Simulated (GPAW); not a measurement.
Runs of GPAW 26.7.0 on ZrS. Symmetry: Fm-3m, No. 225, cubic system. The conventional cell has a = 5.250 Å, b = 5.250 Å, c = 5.250 Å, α = 90.00°, β = 90.00°, γ = 90.00°. Zr (site symmetry m-3m) has 6 S at 2.62 Å as nearest neighbours. S (site symmetry m-3m) has 6 Zr at 2.62 Å as nearest neighbours. 

```csv
task,level,potentials or basis,cell,k mesh,smearing,optimizer,fmax,max steps,convergence,eigensolver,gap on the mesh (eV),pressure (GPa),relaxed volume (Å³/atom)
single point,PBE,"GPAW PAW data sets (gpaw-data 1.2.1), pw",as given,9 × 9 × 9,gaussian 0.03 eV,-,-,-,-,-,none,-2.3,-
relaxation of cell and atoms,RPBE+D4,"the program's PAW data sets (release 1.2.1) made for this functional, pw",relaxed,9 × 9 × 9,fermi-dirac 0.05 eV,FIRE,0.01 eV/Å,60,density=1e-05 forces=0.0001,-,none,0.0,(b)
relaxation of cell and atoms,BLYP+D4,"PAW data sets generated in the run's folder for this functional, pw",relaxed,9 × 9 × 9,fermi-dirac 0.05 eV,BFGS,0.05 eV/Å,40,density=1e-05 forces=0.0001,davidson,none,0.0,17.87
relaxation of cell and atoms,BLYP+D3(BJ),"PAW data sets generated in the run's folder for this functional, pw",relaxed,9 × 9 × 9,fermi-dirac 0.05 eV,BFGS,0.02 eV/Å,60,density=1e-05 forces=0.0001,davidson,none,0.0,(a)
single point,PBE,"GPAW PAW data sets (gpaw-data 1.2.1), pw",as given,9 × 9 × 9,gaussian 0.029 eV,-,-,-,-,-,none,-2.3,-
relaxation of cell and atoms,PBEsol+D4,"PAW data sets generated in the run's folder for this functional, pw",relaxed,9 × 9 × 9,fermi-dirac 0.05 eV,BFGS,0.01 eV/Å,100,density=1e-05 forces=0.0001,-,none,0.0,16.95
relaxation of cell and atoms,RPBE+D3(BJ),"the program's PAW data sets (release 1.2.1) made for this functional, pw",relaxed,9 × 9 × 9,fermi-dirac 0.05 eV,BFGS,0.05 eV/Å,40,density=1e-05 forces=0.0001,-,none,-0.1,14.75
```

Alike in all rows: no spin polarisation; cutoff (eV) 600.

Task: Estimate the missing entries.

Result: (a) 17.25; (b) 17.27.

Caveats: the real-space grid changes only in steps as the cell moves (some runs); pairwise dispersion overbinds metals, which lowers pressure and volume (some runs); the volume moved by over 15 % at a fixed basis, so the end points are rough (some runs); the volume moved by -18 % from the deposited cell, more than functionals usually miss (some runs).

A k mesh can miss the band edges, and the runs leave out spin-orbit coupling on Zr.

A gap of «none» marks a metal or a gap under the smearing width.

Wall time of the runs with 2 atoms in the input: PBE single point (2 runs), 14 s each; BLYP+D3(BJ) cell relaxation, 49 s; RPBE+D3(BJ) cell relaxation, 51 s; BLYP+D4 cell relaxation, 73 s; PBEsol+D4 cell relaxation, 1.7 min; RPBE+D4 cell relaxation, 3.8 min. They ran on one thread of Arm Neoverse V2. Each time covers all that its run computed. The hosts were shared with other jobs, which can slow a run.
